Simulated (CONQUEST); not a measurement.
# NbC (Niobocarbide) (P1) in CONQUEST: convergence with scf tolerance

Aim: find how far scf tolerance must go before the results for NbC (Niobocarbide) settle, at PBE. This setting moves, with any that are tied to it; all else stays.

Program: CONQUEST 1.3. These are calculated values, not measurements. Logs are shortened: lines on timing, memory, paths and dates and some standing lists are left out, and cuts for length are marked.

## 1. The cell of the first run

The typed cell holds 4 atoms: a = 3.160 Å, b = 3.160 Å, c = 4.469 Å, α = 90.00°, β = 90.00°, γ = 90.00°.

The cell isn't the ideal one: atoms moved at random.

## 2. With scf tolerance 0.01

Contents of Conquest_input:

```
IO.Title NbC
IO.Coordinates coords.dat
IO.FractionalAtomicCoords T
IO.Iprint 2
IO.Iprint_init 1
General.NumberOfSpecies 2
General.PseudopotentialType hamann
AtomMove.TypeOfRun static
AtomMove.FullStress T
Grid.GridCutoff 120
DM.SolutionMethod diagon
Diag.MPMesh T
Diag.GammaCentred T
Diag.MPMeshX 4
Diag.MPMeshY 4
Diag.MPMeshZ 3
Diag.kT 0.00183747
minE.SCTolerance 0.01
SC.MaxIters 100
IO.AtomChargeOutput T
%block ChemicalSpeciesLabel
1 92.910 Nb
2 12.010 C
%endblock
```

Contents of coords.dat:

```
    5.9717819492     0.0000000000     0.0000000000
    0.0000000000     5.9717819492     0.0000000000
    0.0000000000     0.0000000000     8.4453750236
4
  0.0020045000   0.9927995000   0.9966765000 1 T T T
  0.5020045000   0.4927995000   0.4966765000 1 T T T
  0.4998480000   0.4986760000   0.0018630000 2 T T T
  0.9998480000   0.9986760000   0.5018630000 2 T T T
```

Potentials or basis: PseudoDojo NC PBE, DZP, grid cutoff 120 Ha.

Launch:

```sh
OMP_NUM_THREADS=1 Conquest
```

Run time: 43 s. Hardware: 1 thread of Intel Xeon at 2.60GHz (Ice Lake), shared host; peak memory 0.88 GiB.

Results:

```yaml
Free_energy: -3722.4850 eV
Band_gap_on_the_k_mesh: none (metal or under the smearing width)
```

## 3. With scf tolerance 0.001

Conquest_input: that of step 2 with these lines changed.

```diff
@@ -17,3 +17,3 @@
 Diag.kT 0.00183747
-minE.SCTolerance 0.01
+minE.SCTolerance 0.001
 SC.MaxIters 100
```

coords.dat is that of step 2.

Potentials or basis: PseudoDojo NC PBE, DZP, grid cutoff 120 Ha.

Launch:

```sh
OMP_NUM_THREADS=1 Conquest
```

Run time: 57 s. Hardware: 1 thread of Intel Xeon at 2.60GHz (Ice Lake), shared host; peak memory 0.88 GiB.

What came out:

| Property | Result |
| --- | --- |
| Free energy | -3718.4017 eV |
| Pressure | 25.7 GPa |
| Band gap on the k mesh | none (metal or under the smearing width) |
| Mulliken charges | Nb +1.05; C -1.05 e |

## 4. With scf tolerance 0.0001

Conquest_input: that of step 3 with these lines changed.

```diff
@@ -17,3 +17,3 @@
 Diag.kT 0.00183747
-minE.SCTolerance 0.001
+minE.SCTolerance 0.0001
 SC.MaxIters 100
```

coords.dat is that of step 3.

Launch:

```sh
OMP_NUM_THREADS=1 Conquest
```

It took 63 s on 1 thread of Intel Xeon at 2.60GHz (Ice Lake), shared host; peak memory 0.88 GiB.

What came out:

| Item | Value |
| --- | --- |
| Free energy | -3718.3883 eV |
| Pressure | 9.0 GPa |
| Largest force | 0.153 eV/Å |
| Band gap on the k mesh | none (metal or under the smearing width) |
| Mulliken charges | Nb +1.10; C -1.10 e |

## 5. With scf tolerance 1e-05

Conquest_input: that of step 4 with these lines changed.

```diff
@@ -17,3 +17,3 @@
 Diag.kT 0.00183747
-minE.SCTolerance 0.0001
+minE.SCTolerance 1e-05
 SC.MaxIters 100
```

coords.dat is that of step 4.

Launch:

```sh
OMP_NUM_THREADS=1 Conquest
```

It took 66 s on 1 thread of Intel Xeon at 2.60GHz (Ice Lake), shared host; peak memory 0.88 GiB.

What came out:

| Item | Value |
| --- | --- |
| Free energy | -3718.3881 eV |
| Pressure | 7.5 GPa |
| Largest force | 0.190 eV/Å |
| Band gap on the k mesh | none (metal or under the smearing width) |
| Mulliken charges | Nb +1.11; C -1.11 e |

## 6. With scf tolerance 1e-06

Conquest_input: that of step 5 with these lines changed.

```diff
@@ -17,3 +17,3 @@
 Diag.kT 0.00183747
-minE.SCTolerance 1e-05
+minE.SCTolerance 1e-06
 SC.MaxIters 100
```

coords.dat is that of step 5.

Potentials or basis: PseudoDojo NC PBE, DZP, grid cutoff 120 Ha.

Launch:

```sh
OMP_NUM_THREADS=1 Conquest
```

Run time: 78 s. Hardware: 1 thread of Intel Xeon at 2.60GHz (Ice Lake), shared host; peak memory 0.88 GiB.

What came out:

| Quantity | Value |
| --- | --- |
| Free energy | -3718.3881 eV |
| Pressure | 7.4 GPa |
| Largest force | 0.206 eV/Å |
| Band gap on the k mesh | none (metal or under the smearing width) |
| Mulliken charges | Nb +1.11; C -1.11 e |

## 7. With scf tolerance 1e-07

Conquest_input: that of step 6 with these lines changed.

```diff
@@ -17,3 +17,3 @@
 Diag.kT 0.00183747
-minE.SCTolerance 1e-06
+minE.SCTolerance 1e-07
 SC.MaxIters 100
```

coords.dat is that of step 6.

Launch:

```sh
OMP_NUM_THREADS=1 Conquest
```

It took 84 s on 1 thread of Intel Xeon at 2.60GHz (Ice Lake), shared host; peak memory 0.88 GiB.

What came out:

| Property | Result |
| --- | --- |
| Free energy | -3718.3881 eV |
| Pressure | 7.4 GPa |
| Largest force | 0.204 eV/Å |
| Band gap on the k mesh | none (metal or under the smearing width) |
| Mulliken charges | Nb +1.11; C -1.11 e |

## 8. With scf tolerance 1e-08

Conquest_input: that of step 7 with these lines changed.

```diff
@@ -17,3 +17,3 @@
 Diag.kT 0.00183747
-minE.SCTolerance 1e-07
+minE.SCTolerance 1e-08
 SC.MaxIters 100
```

coords.dat is that of step 7.

Launch:

```sh
OMP_NUM_THREADS=1 Conquest
```

Run time: 92 s. Hardware: 1 thread of Intel Xeon at 2.60GHz (Ice Lake), shared host; peak memory 0.88 GiB.

Results:

- Free energy: -3718.3881 eV
- Pressure: 7.4 GPa
- Largest force: 0.204 eV/Å
- Band gap on the k mesh: none (metal or under the smearing width)
- Mulliken charges: Nb +1.11; C -1.11 e

## 9. With scf tolerance 1e-09

Conquest_input: that of step 8 with these lines changed.

```diff
@@ -17,3 +17,3 @@
 Diag.kT 0.00183747
-minE.SCTolerance 1e-08
+minE.SCTolerance 1e-09
 SC.MaxIters 100
```

coords.dat is that of step 8.

Potentials or basis: PseudoDojo NC PBE, DZP, grid cutoff 120 Ha.

Launch:

```sh
OMP_NUM_THREADS=1 Conquest
```

The program printed:

```text
Simulation cell dimensions:     5.9718 a0 x     5.9718 a0 x     8.4454 a0

      Atomic coordinates (a0)
         Atom         X         Y         Z  Species
            1    0.0120    5.9288    8.4173        1
            2    2.9979    2.9429    4.1946        1
            3    2.9850    2.9780    0.0157        2
            4    5.9709    5.9639    4.2384        2

         Monkhorst-Pack mesh:   4 x   4 x   3 gamma-centred
        This calculation includes non-local pseudopotentials,
         with a maximum core radius of      8.30698119

    Job title: NbC
    Job to be run: static calculation

[... 5 lines left out ...]
      Using Fermi-Dirac smearing

    Integration grid size:     32 x   32 x   48

    Integration grid spacing:  0.187 a0 x 0.187 a0 x 0.176 a0

    Number of species:  2
    --------------------------------------------------------
    |   #  mass (au)  Charge (e)  SF Rad (a0)  NSF  Label  |
    --------------------------------------------------------
    |   1     92.910      13.000        8.584   19  Nb     |
    |   2     12.010       4.000        6.532   13  C      |
    --------------------------------------------------------
          SCF tolerance:                 0.00000000
          SCF iterations:               100

    The functional used will be GGA PBE96

           radial cut-off to be used is taken to be max PAO cut-off radius for this species:    8.306981

           greatest ang. mom. for making density from PAOs:  2

           radial cut-off to be used is taken to be max PAO cut-off radius for this species:    6.247137

           greatest ang. mom. for making density from PAOs:  2
    Minimum blocs/proc is      768. Maximum blocs/proc is      768
    set_atom_dens: In set_atomic_density, electrons :      34.000000000000
 matrix_size & matrix_size_padH =           64          64

    Screened ion int: energy:     -98.883930864256 Ha

    new_SC_potl: Starting.  Tolerance:  0.10000E-08

    PulayMixSC: Starting Pulay mixing, A_up =  0.500 A_dn =  0.500
    PulayMixSC: Spin non-polarised calculation.
          Harris-Foulkes Energy            :      -136.930910087311929 Ha
          GroundState Energy (E-(1/2)TS)   :      -136.931461509589155 Ha
          Free Energy (E-TS)               :      -136.932012931866410 Ha
          DFT Total Energy                 :      -136.018384619750123 Ha
          Total number of electrons        :        34.000000000000263
    PulayMixSC: Pulay iteration     1 residual:              0.11413E-01
          Harris-Foulkes Energy            :      -136.797821653677289 Ha
          GroundState Energy (E-(1/2)TS)   :      -136.798310949499040 Ha
          Free Energy (E-TS)               :      -136.798800245320820 Ha
          DFT Total Energy                 :      -136.207587608550995 Ha
          Total number of electrons        :        34.000005935193386
    PulayMixSC: Pulay iteration     2 residual:              0.96469E-02
          Harris-Foulkes Energy            :      -136.650142867867430 Ha
          GroundState Energy (E-(1/2)TS)   :      -136.650441521631251 Ha
          Free Energy (E-TS)               :      -136.650740175395043 Ha
          DFT Total Energy                 :      -136.644981924087801 Ha
          Total number of electrons        :        34.000003606430397
[... 58 lines left out ...]
          DFT Total Energy                 :      -136.647658189586366 Ha
          Total number of electrons        :        34.000002283370343
    PulayMixSC: Pulay iteration    13 residual:              0.17573E-08
          Harris-Foulkes Energy            :      -136.647658190900387 Ha
          GroundState Energy (E-(1/2)TS)   :      -136.647950512694052 Ha
          Free Energy (E-TS)               :      -136.648242834487689 Ha
          DFT Total Energy                 :      -136.647658190900358 Ha
          Total number of electrons        :        34.000002294183375
    PulayMixSC: Pulay iteration    14 residual:              0.28715E-08
          Harris-Foulkes Energy            :      -136.647658186707872 Ha
          GroundState Energy (E-(1/2)TS)   :      -136.647950508461292 Ha
          Free Energy (E-TS)               :      -136.648242830214713 Ha
          DFT Total Energy                 :      -136.647658186707673 Ha
          Total number of electrons        :        34.000002299881508
    PulayMixSC: Pulay iteration    15 residual:              0.31009E-09
    PulayMixSC: Reached SCF tolerance of  0.31009E-09 after     15 iterations
      | Number of electrons      =        34.000002
      |* band energy as 2Tr[K.H] =       -33.393213461434634 Ha
      |  screened ion-ion energy =       -98.883930864255774 Ha
      |  Ha correction           =         1.575778956574833 Ha
      |  XC correction           =        -5.946292822267640 Ha
      | GS Energy as E-(1/2)TS   =      -136.647950508461292 Ha
      | Free Energy as E-TS      =      -136.648242830214713 Ha
      |* Harris-Foulkes energy   =      -136.647658186707872 Ha
      |* DFT total energy        =      -136.647658186707673 Ha
      |  estimated accuracy      =        -0.000000000000199 Ha

    force: Forces on atoms (Ha/a0)
    force:  Atom   X              Y              Z
    force:     1  -0.0009228244   0.0022595767   0.0026331173
    force:     2  -0.0009228244   0.0022595767   0.0026331180
    force:     3   0.0010094925  -0.0024076123  -0.0029990596
    force:     4   0.0010094925  -0.0024076124  -0.0029990596

    force: Maximum force :        0.00299906(Ha/a0) on atom         3 in z direction
    force: Force Residual:        0.00378818 Ha/a0
    force: Total stress:         -9.84652439    -0.30064409     0.01480283 GPa
                            -0.30064409    -9.91948950     0.03246432
                             0.01480283     0.03246432    -2.45914647
    force: Average pressure:      7.40838679 GPa

    force: Finished force
    get_E_and_F: Change in energy during last step of electronic optimisation:  0.41925E-08

    BIBLIOGRAPHY: Please consider citing the following references in the conquest.bib file

    CONQUEST:         Bowler2002pt, Miyazaki2004, Nakata2020
    Basis:            Bowler2019
    DM:               Bowler:2006xr
    Pseudopotentials: Hamann2013, Bowler2019
    XC functional:    Perdew1996
```

Run time: 1.7 min. Hardware: 1 thread of Intel Xeon at 2.60GHz (Ice Lake), shared host; peak memory 0.88 GiB.

Results:

```
Free energy            : -3718.3881 eV
Pressure               : 7.4 GPa
Largest force          : 0.204 eV/Å
Band gap on the k mesh : none (metal or under the smearing width)
Mulliken charges       : Nb +1.11; C -1.11 e
```

## 10. Result

| scf tolerance | energy less the tightest run, at zero smearing (meV/atom) | pressure (GPa) | SCF cycles | CPU time (s) | peak memory (GiB) |
| --- | --- | --- | --- | --- | --- |
| 0.01 | -1022.88 | - | 2 | 43 | 0.88 |
| 0.001 | -3.24 | 25.68 | 5 | 57 | 0.88 |
| 0.0001 | -0.03 | 9.05 | 6 | 63 | 0.88 |
| 1e-05 | 0.00 | 7.51 | 7 | 66 | 0.88 |
| 1e-06 | 0.00 | 7.41 | 9 | 78 | 0.88 |
| 1e-07 | 0.00 | 7.41 | 10 | 84 | 0.88 |
| 1e-08 | 0.00 | 7.41 | 12 | 92 | 0.88 |
| 1e-09 | 0.00 | 7.41 | 15 | 100 | 0.88 |

Against the tightest run, the energy stays within 1 meV/atom from 0.0001 on; the pressure stays within 0.1 GPa from 1e-06 on. The tightest run that finished is the yardstick and may itself not be fully converged.

Caveats: all runs use coarse meshes; the basis of atomic orbitals isn't converged, which shifts pressures, moduli and gaps.
